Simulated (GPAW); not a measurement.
The system is BiTeBr.

```
Bi Te Br
1.0
     4.30963    0.00000    0.00000
    -2.15481    3.73224    0.00000
     0.00000    0.00000    6.80777
Bi Te Br
1 1 1
Cartesian
  0.0000 0.0000 0.0419
  0.0000 2.4882 1.7764
  2.1548 1.2441 4.9896
```

The cell is a database's computed one.

Base run:

| Property | Result |
| --- | --- |
| Program | GPAW 26.7.0 |
| Functional | LDA |
| Potentials or basis | the program's PAW data sets (release 1.2.1) made for this functional |
| Cutoff | 600 eV |
| Basis | pw |
| k mesh | 6 × 6 × 3 |
| Occupations | fermi-dirac, width 0.05 eV |
| Spin | no spin polarisation |

Its results: band gap on the k mesh 1.33 eV, indirect (least direct gap 1.43 eV); pressure -2.4 GPa; largest force 0.204 eV/Å.

Question: The run is repeated on the same cell with these changes: functional from LDA to PBEsol; potentials or basis from the program's PAW data sets (release 1.2.1) made for this functional to PAW data sets generated in the run's folder for this functional. What comes out?

Answer: Band gap on the k mesh 1.39 eV, indirect (least direct gap 1.48 eV); pressure -1.2 GPa; largest force 0.106 eV/Å.

Caveats: spin-orbit coupling is left out, which as a rule narrows the gap of such compounds by several tenths of an eV; the mesh misses the band edges, which the band path finds closer together; this functional lacks dispersion, which binds the layers, so the pressure and a relaxed spacing across them are unreliable (some runs).

Wall times with 3 atoms in the input: LDA band structure, 93 s; PBEsol band structure, 97 s. They ran on one thread of Arm Neoverse V2. Each time covers all that its run computed. The hosts were shared with other jobs.
